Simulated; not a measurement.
An input (plane waves, PAW) for Li2S that has something wrong with it:

```yaml
crystal:
  lattice:
    - [0.0, 2.8528728683, 2.8528728683]
    - [2.8528728683, 0.0, 2.8528728683]
    - [2.8528728683, 2.8528728683, 0.0]
  atoms:
    - { symbol: Li, position: [0.25, 0.25, 0.25] }
    - { symbol: Li, position: [0.75, 0.75, 0.75] }
    - { symbol: S, position: [0.0, 0.0, 0.0] }
basis:
  ecutwfc: 420
  ecutrho_ratio: 4
kpoints:
  mp_grid: { grid: [10, 10, 10] }
hamiltonian:
  xc: pbe96
scf:
  occupations: { method: gaussian, width: 0.05 }
  max_iter: 50
output:
  forces: true
  stress: true
```

Launched as:
```sh
dft run input.yaml --threads 4 --pin off --max-ram 7168MiB --backend cpu --events-out ev --progress --plain --runs-dir out
```

Q: What is wrong with it?

A: An unknown functional. Against the sound input: hamiltonian.xc: "pbe" → "pbe96" (the cap on iterations is only a precaution).

What the program printed:

```
Error: YAML parse error: error: line 16 column 7: hamiltonian.xc: unknown variant `pbe96`, expected one of `lda`, `lda-pw`, `pw92`, `pbe`, `pbesol`, `rpbe`, `revpbe`, `blyp`, `pbe0`, `revpbe0`, `b3lyp`, `b3lyp5`, `hse06`, `wpbeh`, `hiss`, `lc_wpbe`, `cam_b3lyp`, `hf`, `r2scan`, `r2scanh`, `r2scan0`, `r2scan50`
  --> <input>:16:7
   |
```

The input was refused before any iteration. Cost: 0.02 s on 4 threads of AMD EPYC 9R45 96-Core Processor (Zen 5) (shared host), peak memory 0.028 GiB. The run before the change (PBE, 420 eV, 10×10×10 mesh) gave:

```tsv
run	P (GPa)	gap on the mesh (eV)	cell moment (μB)	largest force component (eV/Å)
sound	0.0	3.39	–	0.000
```

The chain of runs began from a cell as deposited in COD, expanded in volume.

Of that run: Kohn–Sham gaps of semilocal functionals lie under measured ones, often by a third or more.
